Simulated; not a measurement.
# Equilibrium volume of C by functional

```
CELL_PARAMETERS angstrom
0.00000 1.78037 1.78037
1.78037 0.00000 1.78037
1.78037 1.78037 0.00000
ATOMIC_POSITIONS crystal
C 0.00000 0.00000 0.00000
C 0.25000 0.25000 0.25000
```

The cell is the one relaxed in the Materials Project (mp-66), not relaxed further here; entries there can be hypothetical.

All-electron LAPW, scalar-relativistic.

The runs use a Γ-centred 14×14×14 k mesh, Fermi–Dirac smearing of 0.03 eV, basis error target 0.5 meV/atom, no spin polarisation.

With r²SCAN, a Birch–Murnaghan fit over five volumes gives V0 = 5.64 Å³/atom, B0 = 451.0 GPa and B0′ = 3.67. At the listed cell (5.64 Å³/atom) the functionals give these pressures:

```tsv
functional	P (GPa)
r²SCAN	-0.37
LDA	-10.85
PBEsol	-2.57
PBE	4.00
```

(1) Taking the stiffness at this cell, B = B0 + B0′P = 449.7 GPa, to hold for all functionals, estimate each one's zero-pressure volume for this shape.

(2) A second PBE run at V/V(cell) = 1.04 gives -12.37 GPa. Use both PBE points to improve its estimate.

## Answers

(1) Murnaghan's form from the cell, V0 = V (1 − B0′P/B)^(−1/B0′), gives LDA 5.51, PBEsol 5.61, PBE 5.69 Å³/atom, against 5.64 for r²SCAN; in length, LDA -0.7 %, PBEsol -0.2 %, PBE +0.3 % from r²SCAN. Each functional's own stiffness differs, by 20 to 30 % at times, and the shifts of volume are uncertain by as much.

(2) The mean modulus over that step is −ΔP/Δln V = 417 GPa. A Murnaghan curve with the same B0′ through both points has B0 = 433 GPa and V0 = 5.69 Å³/atom, which confirms the first estimate of 5.69.

Run times: 9 timed runs behind this (inputs of 2 atoms) took 4.4 to 8.7 s of wall time each (median 5.9 s), on one thread (processor not recorded). Launch command of the longest: `dft run input.yaml --threads 1 --pin off --max-ram 2048MiB --backend cpu --events-out ev --progress --plain --runs-dir out`. The program was a development build.
